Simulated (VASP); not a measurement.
# Density of states at the Fermi level: assorted systems

PBE, density of states on a second, denser mesh, VASP 6.6.1. Cutoff, mesh and other numerical settings are chosen for each system.

| System | Space group | k mesh | KSPACING_OPT | KPOINTS_OPT_MODE | States at the Fermi level (1/eV/atom) | Electronic specific heat, bare bands (mJ/mol-atom K²) |
|---|---|---|---|---|---|---|
| Be | P6_3/mmc | 15 × 15 × 8 | 0.06 | 1 | 0.064 | 0.15 |
| AlFe | Pm-3m | 13 × 13 × 13 | 0.06 | 1 | 1.161 | 2.74 |
| AlCo | Pm-3m | 12 × 12 × 12 | 0.065 | default | 0.340 | 0.80 |
| Ru | P6_3/mmc | 16 × 16 × 9 | 0.06 | 1 | 0.812 | 1.91 |
| InPd | Pm-3m | 12 × 12 × 12 | 0.06 | 1 | ? | ? |
| Sn | Fd-3m | 9 × 9 × 9 | 0.065 | default | 0.021 | 0.05 |

What does the same calculation give for InPd?

## Answer

States at the Fermi level (1/eV/atom): 0.360; Electronic specific heat, bare bands (mJ/mol-atom K²): 0.85.

## Input for Be (P6_3/mmc)

INCAR:
```
PREC = Accurate ; ENCUT = 750
EDIFF = 1E-6 ; ISMEAR = -5
SIGMA = 0.05 ; LASPH = True
LREAL = False ; ALGO = Normal
NELM = 120 ; LWAVE = False
LCHARG = False ; NBANDS = 11
KPAR = 2 ; GGA = PE
NEDOS = 9001 ; KSPACING_OPT = 0.06
KPOINTS_OPT_MODE = 1
```

KPOINTS:
```
Automatic mesh
0
Gamma
  15 15 8
  0 0 0
```

POSCAR:
```
Be
1.0
    2.2853000000      0.0000000000      0.0000000000
   -1.1426500000      1.9791278553      0.0000000000
    0.0000000000      0.0000000000      3.5842000000
Be
2
Direct
    0.6666666667      0.3333333333      0.7500000000
    0.3333333333      0.6666666667      0.2500000000
```

Commands:
```
cat potpaw_PBE.64/Be/POTCAR > POTCAR
mpirun -np 2 vasp_std > vasp.out
```

Cost: 6 timed runs behind this (inputs of 2 atoms) needed 1.9 to 4.8 min of wall time each (median 3.2 min), on 2 MPI ranks of AMD EPYC 9R45 (Zen 5) or Intel Xeon 6975P-C (Granite Rapids). The hosts were shared with other jobs, which can slow a run.
